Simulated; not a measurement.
The system is ZnO (zincite).

```
Zn O
1.0
     3.24931    0.00000    0.00000
    -1.62465    2.81398    0.00000
     0.00000    0.00000    5.20571
Zn O
2 2
Direct
  0.66667 0.33333 0.00000
  0.33333 0.66667 0.50000
  0.33333 0.66667 0.87901
  0.66667 0.33333 0.37901
```

Base run:

```yaml
Program: an electronic-structure code
Functional: LDA
Potentials_or_basis: all-electron LAPW, scalar-relativistic
Cutoff: 397 eV
Density_cutoff: 1586 eV
Basis_error_allowed: 0.002 eV/atom
k_mesh: 9 × 9 × 5
Occupations: fermi-dirac, width 0.05 eV
Spin: no spin polarisation
```

Its results: band gap on the k mesh 0.75 eV, direct; pressure -7.1 GPa; largest force 0.052 eV/Å.

Task: The run is repeated on the same cell with these changes: functional from LDA to r2SCAN. What comes out?

Result: Band gap on the k mesh 1.26 eV, direct; pressure -1.1 GPa; largest force 0.070 eV/Å.

r2SCAN gives the wider gap, since meta-GGAs in the generalised Kohn-Sham scheme recover part of the derivative discontinuity.

Not every run made on this cell is shown here.

Wall-clock times with 4 atoms in the input: LDA band structure, 29 s; r2SCAN band structure, 34 s. They ran on 2 threads of Arm Neoverse V2. This isn't a like-for-like benchmark. The hosts were shared, and the program was a development build.
